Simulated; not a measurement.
The following input was run with an electronic-structure code.

```yaml
crystal:
  lattice:
    - [-2.2904427462, 3.0156709955, 4.6131638766]
    - [2.2904427462, -3.0156709955, 4.6131638766]
    - [2.2904427462, 3.0156709955, -4.6131638766]
  atoms:
    - { symbol: Sr, position: [0.7008187987, 0.2008187987, 0.5] }
    - { symbol: Sr, position: [0.2991812013, 0.7991812013, 0.5] }
    - { symbol: Cd, position: [0.0, 0.0, 0.0] }
    - { symbol: Pt, position: [0.7258472356, 0.5, 0.2258472356] }
    - { symbol: Pt, position: [0.2741527644, 0.5, 0.7741527644] }
basis:
  ecutwfc: 500
kpoints:
  mp_grid: { grid: [10, 10, 10] }
  band_path:
    path:
      - [[0.0, 0.0, 0.0], [0.5, 0.5, -0.5], [0.31162843, 0.68837157, -0.31162843]]
      - [[-0.31162843, 0.31162843, 0.31162843], [0.0, 0.0, 0.0], [0.35683417, -0.35683417, 0.35683417]]
      - [[0.64316583, 0.35683417, -0.35683417], [0.5, 0.5, -0.5]]
      - [[0.0, 0.0, 0.0], [0.0, 0.5, 0.0], [0.25, 0.25, 0.25], [0.5, 0.0, 0.0], [0.0, 0.0, 0.0], [0.0, 0.0, 0.5], [0.25, 0.25, 0.25]]
    npoints: 14
hamiltonian:
  xc: r2scan
scf:
  occupations: { method: gaussian, width: 0.1 }
output:
  forces: true
  stress: true
  eigenvalues: true
  populations: true
  dos: { projected: true, de: 0.02, nscf_kmesh: { grid: [15, 15, 15] } }
  bader: true
```

It can be run as
```bash
dft run input.yaml --threads 1 --pin off --backend cpu --events-out ev --progress --plain --runs-dir out  # memory cap (--max-ram) not shown
```

These are results of DFT r2SCAN, scalar-relativistic, plane waves, PAW, not measurements.

Abridged output (iterations and final results):

```
SCF iter   1: F=—  HF=-40455.982494 eV  |F-HF|=—  |Δ(HF+E_count)|=         —  Δρ=1.23e-2  dr2=3.94e-1  dr2_τ=5.56e-2  ethr=1.77e-3  ⟨swp⟩=10.1  Hψ=37683  notcnv=0  defer=1
SCF iter   2: F=—  HF=-40456.039313 eV  |F-HF|=—  |Δ(HF+E_count)|=   5.68e-2  Δρ=3.78e-3  dr2=3.01e-2  dr2_τ=1.26e-2  ethr=5.19e-4  ⟨swp⟩=2.2  Hψ=11788  notcnv=0  defer=380
SCF iter   3: F=—  HF=-40456.042430 eV  |F-HF|=—  |Δ(HF+E_count)|=   3.12e-3  Δρ=2.26e-3  dr2=1.19e-2  dr2_τ=2.54e-4  ethr=3.97e-5  ⟨swp⟩=1.0  Hψ=7488  notcnv=0  defer=380
SCF iter   4: F=—  HF=-40456.041755 eV  |F-HF|=—  |Δ(HF+E_count)|=   6.75e-4  Δρ=6.14e-4  dr2=5.77e-4  dr2_τ=2.39e-5  ethr=1.57e-5  ⟨swp⟩=2.0  Hψ=9862  notcnv=0  defer=380
SCF iter   5: F=—  HF=-40456.041926 eV  |F-HF|=—  |Δ(HF+E_count)|=   1.71e-4  Δρ=2.30e-4  dr2=1.45e-4  dr2_τ=8.78e-6  ethr=7.59e-7  ⟨swp⟩=2.2  Hψ=10784  notcnv=0  defer=380
SCF iter   6: F=—  HF=-40456.041929 eV  |F-HF|=—  |Δ(HF+E_count)|=   3.41e-6  Δρ=6.36e-5  dr2=9.08e-6  dr2_τ=5.58e-7  ethr=1.91e-7  ⟨swp⟩=2.0  Hψ=9713  notcnv=0  defer=380
SCF iter   7: F=—  HF=-40456.041886 eV  |F-HF|=—  |Δ(HF+E_count)|=   4.35e-5  Δρ=2.97e-5  dr2=1.58e-6  dr2_τ=4.09e-8  ethr=1.20e-8  ⟨swp⟩=2.1  Hψ=11076  notcnv=0  defer=380
SCF iter   8: F=—  HF=-40456.041886 eV  |F-HF|=—  |Δ(HF+E_count)|=   3.14e-7  Δρ=1.48e-5  dr2=5.64e-7  dr2_τ=3.80e-8  ethr=2.08e-9  ⟨swp⟩=2.0  Hψ=13479  notcnv=0  defer=380
SCF iter   9: F=—  HF=-40456.041886 eV  |F-HF|=—  |Δ(HF+E_count)|=   1.29e-8  Δρ=6.46e-6  dr2=1.13e-7  dr2_τ=2.80e-9  ethr=7.42e-10  ⟨swp⟩=2.2  Hψ=10595  notcnv=0  defer=380
SCF iter  10: F=-40456.041886 eV  HF=-40456.041886 eV  |F-HF|=4.07e-10  |Δ(HF+E_count)|=   4.30e-9  Δρ=1.04e-6  dr2=3.32e-9  dr2_τ=6.05e-11  ethr=1.32e-10  ⟨swp⟩=11.8  Hψ=32995  notcnv=0
SCF 1 converged in 10 iterations: F = -40456.041886 eV  dr2 = 3.32e-9
SCF converged after 10 iterations
Free energy (F): -40456.041886 eV
Harris-Foulkes:  -40456.041886 eV  (|F-HF|=4.07e-10)
Internal energy: -40456.031128 eV  (E = F + TS)
E sigma→0 (E₀):  -40456.036507 eV
Entropy (-TS):   -0.010758 eV (-2.152 meV/atom)
Fermi energy:    12.353337 eV
--- Per-component energies (eV) ---
  E_band       = -1242.816788
  E_kinetic    = 2275.893374
  E_local      = -9946.204683  (includes V_loc(G=0)·N_el)
  E_nonlocal   = 840.289517
  E_hartree    = 4013.193513
  E_xc         = -997.000632
  E_vxc        = -1280.198339  (∫ρ·V_xc dr)
  E_paw        = -28496.468083  (= ΣΔE_a)
  E_vpaw       = -1240.042591  (= ΣTr[D̂ρ^β])
  E_aug_tail   = 0.000305  (compensation charges beyond the density's cutoff)
  E_vtau       = 81.061030  (kinetic-family band-sum trace: ∫τ·v_τ [+ j·A + Jᵃ·Aᵃ] dr)
  E_ewald      = -8144.414605
  E_core_change = -1.319833  (= ΣΔE_core)
  E_smearing   = -0.010758  (= −TS)
--- Forces (eV/Å), atoms counted from 1 ---
  atom   1  Sr     0.00000000     0.00000000    -0.02211812
  atom   2  Sr     0.00000000     0.00000000     0.02211812
  atom   3  Cd     0.00000000     0.00000000     0.00000000
  atom   4  Pt     0.00000000     0.00651972     0.00000000
  atom   5  Pt     0.00000000    -0.00651972     0.00000000
--- Stress (GPa, compression-positive) ---
       -1.868703       0.000000       0.000000
        0.000000      -1.593518       0.000000
        0.000000       0.000000      -1.312678
  P = ⅓ Tr σ = -1.5916 GPa (-15.916 kbar)
--- Band table (eV; the first three rows and the last of 171) ---
  k-point 0: bands = ["-93.2872", "-87.5567", "-87.5480", "-53.4963", "-53.4070", "-53.3511", "-41.3139", "-41.1845", "-41.1677", "-41.1602", "-41.1431", "-41.1333", "-24.4128", "-24.3635", "-6.0515", "-5.8824", "-5.8820", "-5.7808", "-5.7542", "-5.6973", "3.1463", "3.2383", "3.2810", "3.3025", "3.3122", "5.3295", "8.3363", "8.4208", "8.5667", "8.5667", "9.1123", "9.6253", "9.8003", "9.8042", "10.6470", "10.9239", "12.1633", "12.8784", "13.0633", "13.2518", "13.4604", "14.3676", "14.4858", "14.8287", "17.2491", "17.7651"]
  k-point 1: bands = ["-93.2872", "-87.5566", "-87.5481", "-53.4963", "-53.4070", "-53.3511", "-41.3123", "-41.1845", "-41.1678", "-41.1601", "-41.1432", "-41.1348", "-24.4109", "-24.3649", "-6.0393", "-5.8884", "-5.8801", "-5.7971", "-5.7622", "-5.6948", "3.1574", "3.2293", "3.2776", "3.3092", "3.3099", "5.4712", "8.2898", "8.4853", "8.5820", "8.6484", "9.1717", "9.5808", "9.7843", "9.7994", "10.5845", "10.7432", "11.6907", "12.7588", "13.0430", "13.5445", "13.7322", "14.3899", "14.6674", "14.6774", "17.3665", "17.5786"]
  k-point 2: bands = ["-93.2872", "-87.5565", "-87.5482", "-53.4963", "-53.4070", "-53.3511", "-41.3082", "-41.1844", "-41.1680", "-41.1598", "-41.1436", "-41.1391", "-24.4059", "-24.3686", "-6.0175", "-5.9148", "-5.8629", "-5.8455", "-5.7665", "-5.6889", "3.1819", "3.2059", "3.2680", "3.3026", "3.3302", "5.8880", "8.1957", "8.6573", "8.6843", "8.8046", "9.3048", "9.4729", "9.7372", "9.7694", "10.2869", "10.4291", "11.1923", "12.2829", "13.0210", "13.7583", "13.7695", "14.3334", "14.8990", "15.0871", "17.4871", "17.5844"]
  k-point 170: bands = ["-93.2872", "-87.5567", "-87.5480", "-53.4963", "-53.4070", "-53.3511", "-41.3139", "-41.1845", "-41.1677", "-41.1604", "-41.1431", "-41.1333", "-24.3962", "-24.3780", "-6.0942", "-5.9486", "-5.8986", "-5.7540", "-5.7287", "-5.6761", "3.1454", "3.2425", "3.2677", "3.2734", "3.2998", "6.3444", "8.2732", "8.3905", "8.7160", "8.8289", "9.2525", "9.4688", "9.4949", "9.6731", "9.7771", "10.6410", "10.6959", "10.9108", "13.4358", "14.1210", "15.1374", "15.3801", "16.2150", "16.9520", "17.2138", "17.3244"]
--- Löwdin populations: 5 sites ---
  site symbol q [e]
     0     Sr      8.8853
     1     Sr      8.8853
     2     Cd     19.3904
     3     Pt     18.8537
     4     Pt     18.8537
  spilling = 0.014890 (of n_electrons = 76.000000)
--- Bader charges: 5 sites ---
  site symbol charge [e]  shift [e]
     0     Sr      1.3498     0.0000
     1     Sr      1.3498     0.0000
     2     Cd     -0.0549     0.0002
     3     Pt     -1.3224     0.0001
     4     Pt     -1.3224     0.0001
  estimated error of the sums over rays = 5.4e-4 e
```

Self-consistency was reached.

Spin–orbit coupling is left out, which can shift energies with elements as heavy as these.

Run time: the r2SCAN single point behind this (5 atoms in its input) took 6.4 min on one thread (processor not recorded). The program was a development build.
